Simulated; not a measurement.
Crystal: GaGeTe.

```xyz
6
Lattice="2.0361 1.1755 12.0049 -2.0361 1.1755 12.0049 0.0000 -2.3511 12.0049" Properties=species:S:1:pos:R:3 pbc="T T T"
Te    0.0000    0.0000   31.9222
Te    0.0000    0.0000    4.0925
Ge    0.0000    0.0000   24.4095
Ge    0.0000    0.0000   11.6053
Ga    0.0000    0.0000   26.8456
Ga    0.0000    0.0000    9.1691
```

The cell is a database's computed one.

| Quantity | Value |
| --- | --- |
| Program | unnamed code |
| Task | relaxation of cell and atoms |
| Functional | LDA |
| Potentials or basis | built-in PAW |
| Cutoff | 420 eV (not typed: the program's choice for these potentials) |
| k mesh | 8 × 8 × 8 |
| Occupations | fermi-dirac, width 0.05 eV |
| Spin | no spin polarisation |

At the start: volume 28.73 Å³/atom.

**Question.** Where does the relaxation end?

**Answer.** It ends after 6 steps and the volume is 26.47 Å³/atom (-7.9 %); space group R-3m (No. 166, to 0.05 Å).

Step by step:
| step | energy change (eV) | largest force (eV/Å) | volume (Å³) |
| --- | --- | --- | --- |
| 1 | 0.0000 | 0.1313 | 172.40 |
| 2 | -0.0673 | 0.1664 | 159.26 |
| 3 | -0.0817 | 0.0035 | 158.60 |
| 4 | -0.0824 | 0.0214 | 158.99 |
| 5 | -0.0825 | 0.0063 | 158.84 |
| 6 | -0.0801 | 0.0063 | 158.84 |

Final structure:
```
Te Ge Ga
1.0
     2.00674    1.15859   11.38646
    -2.00674    1.15859   11.38646
     0.00000   -2.31718   11.38646
Te Ge Ga
2 2 2
Direct
  0.88119 0.88119 0.88119
  0.11881 0.11881 0.11881
  0.67824 0.67824 0.67824
  0.32176 0.32176 0.32176
  0.74869 0.74869 0.74869
  0.25131 0.25131 0.25131
```

Caveat: the plane-wave basis is chosen anew once the cell has moved, so the energies of steps on either side of that aren't comparable; the PAW data sets come from PBE, with cores solved anew for the run's functional, which leaves a small shift of forces and pressure.

The LDA cell relaxation behind this (6 atoms in its input) took 93 s of wall time on 2 threads of Arm Neoverse V2, with a peak memory of 0.72 GiB. Launch command: `dft run input.yaml --threads 2 --pin off --max-ram 5632MiB --backend cpu --events-out ev --progress --plain --runs-dir out`. The host was shared, so the time is rough. The program was a development build.
